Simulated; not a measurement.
# MnPt (P4/mmm): settings compared

The runs below take MnPt through single point, relaxation of cell and atoms, with PBE, PBEsol+D3(BJ), revPBE.

Program: an electronic-structure code. These are calculated values, not measurements. Logs are shortened: lines on timing, memory, paths and dates and some standing lists are left out, and cuts for length are marked.

## (1) The structure

It takes space group P4/mmm (No. 123, tetragonal). The conventional cell has a = 2.830 Å, b = 2.830 Å, c = 3.660 Å, α = 90.00°, β = 90.00°, γ = 90.00°. Pt (site symmetry 4/mmm) has 8 Mn at 2.71 Å and 4 Pt at 2.83 Å as nearest neighbours. Around Mn (site symmetry 4/mmm) lie 8 Pt at 2.71 Å and 4 Mn at 2.83 Å.

## (2) Single point, PBE, collinear spin, ferromagnetic start

input.yaml

```yaml
crystal:
  lattice:
    - [2.83, 0.0, 0.0]
    - [0.0, 2.83, 0.0]
    - [0.0, 0.0, 3.66]
  atoms:
    - { symbol: Pt, position: [0.5, 0.5, 0.5] }
    - { symbol: Mn, position: [0.0, 0.0, 0.0], spin: 4.0 }
kpoints:
  mp_grid: { grid: [9, 9, 7] }
scf:
  occupations: { method: gaussian, width: 0.05 }
hamiltonian:
  xc: pbe
  pseudopotentials: { kind: all_electron, lapw: { basis_error: 0.001 } }
magnetization:
  spin_polarized: true
output:
  forces: true
  stress: true
  eigenvalues: true
```

Potentials or basis: all-electron LAPW, scalar-relativistic.

On the command line:

```sh
dft run input.yaml --threads 2 --pin off --max-ram 6144MiB --backend cpu --events-out ev --progress --plain --runs-dir out
```

Standard output:

```text
Warning: RAYON_NUM_THREADS=2 ignored (pool sized by the plan → 2); use --threads N
LAPW: plane waves up to 8.351 Å⁻¹, error target 1.0e-3 eV per atom; small_component_spin mean_spin; Mn in spheres of 1.315 Å, 15 of its electrons in bands, Dirac shells []; Pt in spheres of 1.397 Å, 42 of its electrons in bands, Dirac shells [] (how accurate: hamiltonian.pseudopotentials.lapw.basis_error, Limitations)
Engine: dft, aarch64-unknown-linux-gnu
Pseudopotentials: kind: all_electron
Pseudopotential: Pt, LAPW, valence charge 42, lapw/all_electron/scalar/gaussian/Pt, Koelling and Harmon's equation, gaussian nucleus
Pseudopotential: Mn, LAPW, valence charge 15, lapw/all_electron/scalar/gaussian/Mn, Koelling and Harmon's equation, gaussian nucleus
Functional definition: PBE
  parameter kappa = 0.804
  parameter beta = 0.06672455060314922
  exchange = pbe_x(kappa = kappa, mu = beta*pi^2/3)
  correlation = pbe_c(beta = beta)
Crystal: 2 atoms, lattice volume = 29.313 Å³
Basis set: ecut = 265.71886752690176 eV, 285 PW (Γ), exchange–correlation at level 2
Bands: 37, of which v1, the nominal top of the filled ones, is band 29 counted from 1 (28 counted from 0)
Symmetry: 16 space group operations
Space group: P4/mmm (ITA 123), of the structure as read, at distance tolerance 3.1e-5 Å
Magnetic group: BNS 123.339 (UNI 999), of the structure as read, at distance tolerance 3.1e-5 Å
k-points: 60 of 567
Non-local potential: Pt, projectors of the file, none
Non-local potential: Mn, projectors of the file, none
Initial density: superposition of atomic densities (chi_scale 0.1, normalization cell)
Starting moments: Σ|m| = 4 μB on 1 of 2 sites
Initial wavefunctions: plane waves of lowest kinetic energy (no species holds an atomic orbital)
Functional: x = pbe(κ = 0.804, μ = 0.2195149727645171), c = pbe(β = 0.06672455060314922)
iter 1 solved again at ethr=4.21e-3 eV; its pass at ethr=1.00e-1 eV (dr2=2.40e0 eV) is discarded
SCF iter   1: F=—  HF=-532487.079894 eV  |F-HF|=—  |Δ(HF+E_count)|=         —  Δρ=4.51e-2 (↑2.54e-2 ↓4.51e-2)  dr2=2.40e0  dr2_m=7.09e-2  M=3.391 μB ∫|m|=3.466 μB  β_m=0.30  ethr=4.21e-3  ⟨swp⟩=2.0  Hψ=28326  notcnv=0
Mixer restart at iter 1: flushing history
preconditioner: auto → Kerker (q_TF=auto, 3.048 Å⁻¹)  [metal: Δε(μ)=0.008 eV  Ē_g=10.899 eV  σ=0.050 eV  W_gap=0.09  n_scr=14 (ndim 8)  ℏωp=28.3 eV  f_vac=0.000  D(μ)=3.26/eV (n_scr^D=40)]
spin=Collinear: Kerker preconditioning applied to the charge; magnetization (m = ρ↑ − ρ↓) channel mixes plain (no charge-response kernel on spin).
iter 2 solved again at ethr=8.87e-5 eV; its pass at ethr=4.21e-3 eV (dr2=5.06e-2 eV) is discarded
SCF iter   2: F=—  HF=-532486.094676 eV  |F-HF|=—  |Δ(HF+E_count)|=   9.85e-1  Δρ=1.15e-2 (↑7.41e-3 ↓1.15e-2)  dr2=5.06e-2  dr2_m=1.45e-2  M=4.121 μB ∫|m|=4.172 μB  β_m=0.27  ethr=8.87e-5  ⟨swp⟩=2.0  Hψ=22243  notcnv=0
SCF iter   3: F=—  HF=-532486.055294 eV  |F-HF|=—  |Δ(HF+E_count)|=   3.94e-2  Δρ=9.15e-3 (↑4.10e-3 ↓9.15e-3)  dr2=2.50e-2  dr2_m=7.30e-3  M=4.072 μB ∫|m|=4.137 μB  β_m=0.64  ethr=8.87e-5  ⟨swp⟩=2.0  Hψ=13183  notcnv=0
SCF iter   4: F=—  HF=-532486.067362 eV  |F-HF|=—  |Δ(HF+E_count)|=         —  Δρ=4.99e-3 (↑3.89e-3 ↓4.99e-3)  dr2=1.40e-2  dr2_m=2.88e-3  M=4.157 μB ∫|m|=4.237 μB  β_m=0.82  ethr=4.39e-5  ⟨swp⟩=2.1  Hψ=13166  notcnv=0
the basis was enlarged: its passes take 2.5 MiB over the memory plan, 2 of 2 planned eigensolver slots
SCF iter   5: F=—  HF=-532486.071040 eV  |F-HF|=—  |Δ(HF+E_count)|=         —  Δρ=1.19e-3 (↑9.89e-4 ↓1.19e-3)  dr2=7.24e-4  dr2_m=1.31e-4  M=4.153 μB ∫|m|=4.255 μB  β_m=0.82  ethr=2.46e-5  ⟨swp⟩=2.2  Hψ=12591  notcnv=0
Mixer restart at iter 5: flushing history
SCF iter   6: F=—  HF=-532486.072041 eV  |F-HF|=—  |Δ(HF+E_count)|=   1.00e-3  Δρ=1.06e-3 (↑9.64e-4 ↓1.06e-3)  dr2=1.90e-3  dr2_m=4.36e-5  M=4.165 μB ∫|m|=4.270 μB  β_m=0.82  ethr=1.27e-6  ⟨swp⟩=2.7  Hψ=12825  notcnv=0
SCF iter   7: F=—  HF=-532486.069533 eV  |F-HF|=—  |Δ(HF+E_count)|=   2.51e-3  Δρ=4.69e-4 (↑4.58e-4 ↓4.69e-4)  dr2=2.57e-4  dr2_m=4.10e-6  M=4.160 μB ∫|m|=4.265 μB  β_m=0.74  ethr=1.27e-6  ⟨swp⟩=2.2  Hψ=12587  notcnv=0
SCF iter   8: F=—  HF=-532486.069483 eV  |F-HF|=—  |Δ(HF+E_count)|=   4.99e-5  Δρ=2.47e-4 (↑2.04e-4 ↓2.47e-4)  dr2=5.86e-5  dr2_m=2.46e-6  M=4.164 μB ∫|m|=4.270 μB  β_m=0.68  ethr=4.51e-7  ⟨swp⟩=2.0  Hψ=12557  notcnv=0
SCF iter   9: F=—  HF=-532486.069427 eV  |F-HF|=—  |Δ(HF+E_count)|=   5.63e-5  Δρ=1.46e-4 (↑1.35e-4 ↓1.46e-4)  dr2=3.00e-5  dr2_m=2.82e-7  M=4.162 μB ∫|m|=4.269 μB  β_m=0.58  ethr=1.03e-7  ⟨swp⟩=2.0  Hψ=12560  notcnv=0
SCF iter  10: F=—  HF=-532486.069420 eV  |F-HF|=—  |Δ(HF+E_count)|=   7.35e-6  Δρ=9.22e-5 (↑9.22e-5 ↓8.71e-5)  dr2=1.27e-5  dr2_m=2.68e-8  M=4.163 μB ∫|m|=4.270 μB  β_m=0.79  ethr=5.26e-8  ⟨swp⟩=2.0  Hψ=12557  notcnv=0
SCF iter  11: F=—  HF=-532486.069421 eV  |F-HF|=—  |Δ(HF+E_count)|=   9.74e-7  Δρ=2.30e-5 (↑2.30e-5 ↓2.11e-5)  dr2=9.84e-7  dr2_m=1.55e-9  M=4.164 μB ∫|m|=4.270 μB  β_m=0.80  ethr=2.23e-8  ⟨swp⟩=2.0  Hψ=12557  notcnv=0
SCF iter  12: F=—  HF=-532486.069421 eV  |F-HF|=—  |Δ(HF+E_count)|=   1.13e-7  Δρ=6.42e-6 (↑6.30e-6 ↓6.42e-6)  dr2=7.28e-8  dr2_m=5.18e-10  M=4.164 μB ∫|m|=4.270 μB  β_m=0.90  ethr=1.73e-9  ⟨swp⟩=2.0  Hψ=12557  notcnv=0
SCF iter  13: F=-532486.069421 eV  HF=-532486.069421 eV  |F-HF|=1.56e-8  |Δ(HF+E_count)|=   9.20e-9  Δρ=2.50e-6 (↑2.50e-6 ↓1.64e-6)  dr2=6.64e-9  dr2_m=1.80e-10  M=4.164 μB ∫|m|=4.270 μB  ethr=1.28e-10  ⟨swp⟩=2.4  Hψ=12632  notcnv=0
SCF 1 converged in 13 iterations: F = -532486.069421 eV  dr2 = 6.64e-9
SCF converged after 13 iterations
Magnetization: 4.1639 μB (30.5819 up, 26.4181 down)
Absolute magnetization: 4.2701 μB (∫|ρ↑−ρ↓|)
Spin contamination: 0.1035 ħ² per cell (⟨S²⟩ above its minimum at these occupations)
Per-site moments (μB) at R_I (Å): [(0.3528592396364232, 1.3966228004304162), (3.7866067331813174, 1.3150832641815093)]
Free energy (F): -532486.069421 eV
Harris-Foulkes:  -532486.069421 eV  (|F-HF|=1.56e-8)
Internal energy: -532486.067416 eV  (E = F + TS)
E sigma→0 (E₀):  -532486.068418 eV
Entropy (-TS):   -0.002005 eV (-1.002 meV/atom)
Fermi energy:    22.370027 eV
--- Per-component energies (eV) ---
  E_band       = -3703.954470
  E_kinetic    = 600820.832104
  E_xc         = -11119.643049
  E_electrostatic = -1122187.256471  (all electrons and nuclei)
  E_smearing   = -0.002005  (= −TS)
  E_closure    = 0.000000  (closes the sum)
  E_atoms      = -532469.954151  (free atoms, spherical and without spin; not in F)
  Σ components = -532486.069421   (vs F -532486.069421, Δ=0.00e0)
  Basis errors (estimates in eV, not in F): energy 2.5e-4 per atom: plane waves 2.1e-4 (1.1e-4 summed), levels above the bands 0.0e0, relativity 4.3e-8, radial functions 4.6e-5, core shells 8.0e-8; eigenvalues (radial functions only) 4.4e-6; not estimated: angular momenta, meshes, grids; target (lapw.basis_error) 1.0e-3; muffin-tin radii Mn 1.315 Å, Pt 1.397 Å
--- Forces (eV/Å), atoms counted from 1 ---
  atom   1  Pt     0.00000000    -0.00000000     0.00000000
  atom   2  Mn    -0.00000000     0.00000000     0.00000000
  max |Σ_I F_I| component: 3.25e-30 eV/Å
--- Stress (GPa, compression-positive) ---
        5.944843       0.000000       0.000000
        0.000000       5.944843       0.000000
        0.000000       0.000000       1.424835
  P = ⅓ Tr σ = 4.4382 GPa (44.382 kbar)
--- Band table (eV; the first three rows and the last of 120) ---
  k-point 0 ↑: bands = ["-280.8267", "-280.8175", "-280.8077", "-280.8077", "-280.7691", "-76.1176", "-58.6423", "-44.5672", "-44.5653", "-44.5653", "-44.5584", "-44.5307", "-44.5307", "-44.5237", "-30.3579", "-30.2762", "-30.2762", "-27.3489", "-27.3489", "-27.3295", "13.0756", "16.3314", "16.5055", "19.1009", "19.1009", "19.7426", "20.3887", "21.0256", "21.9406", "22.2813", "22.2813", "25.2860", "32.6420", "32.8301", "32.8301", "38.8430", "39.8850"]
  k-point 1 ↑: bands = ["-280.8267", "-280.8175", "-280.8077", "-280.8077", "-280.7691", "-76.1175", "-58.6423", "-44.5672", "-44.5653", "-44.5653", "-44.5584", "-44.5307", "-44.5307", "-44.5237", "-30.3577", "-30.2756", "-30.2756", "-27.3495", "-27.3495", "-27.3327", "13.3452", "16.4452", "16.6009", "19.1956", "19.1956", "19.5975", "20.4556", "20.9173", "21.8604", "22.0160", "22.0160", "24.0654", "33.4026", "33.4026", "34.1711", "38.1989", "40.4358"]
  k-point 2 ↑: bands = ["-280.8267", "-280.8175", "-280.8077", "-280.8077", "-280.7691", "-76.1175", "-58.6423", "-44.5672", "-44.5653", "-44.5653", "-44.5584", "-44.5307", "-44.5307", "-44.5237", "-30.3573", "-30.2745", "-30.2745", "-27.3507", "-27.3507", "-27.3400", "14.0877", "16.7022", "16.8539", "19.2345", "19.4780", "19.4780", "20.6261", "20.6431", "21.3860", "21.3860", "21.6431", "21.9478", "34.9244", "34.9244", "36.9118", "37.5707", "40.4821"]
  k-point 59 ↓: bands = ["-280.7802", "-280.7763", "-280.7763", "-280.7738", "-280.7471", "-75.8586", "-54.5439", "-44.5090", "-44.5032", "-44.5032", "-44.4960", "-44.4900", "-44.4842", "-44.4842", "-30.1555", "-30.1551", "-30.0331", "-23.4372", "-23.4370", "-23.3534", "17.1005", "17.9252", "17.9955", "20.1756", "21.3744", "21.4790", "21.6792", "23.0291", "24.5353", "25.3600", "28.2995", "29.9499", "29.9610", "31.1224", "31.8484", "32.1602", "33.6010"]
```

It took 32 s on 2 threads of Arm Neoverse V1, shared host; peak memory 0.59 GiB.

Results:

| Item | Value |
| --- | --- |
| Free energy | -532486.0694 eV |
| Pressure | 4.4 GPa |
| Band gap on the k mesh | none (metal or under the smearing width) |
| Net moment | 4.16 μB per cell |
| Absolute moment | 4.27 μB per cell |
| Site moments | Pt +0.35; Mn +3.79 μB |

Spin-orbit coupling is left out, which matters for the levels of Pt.

(Part 1 of 2 ends here.)
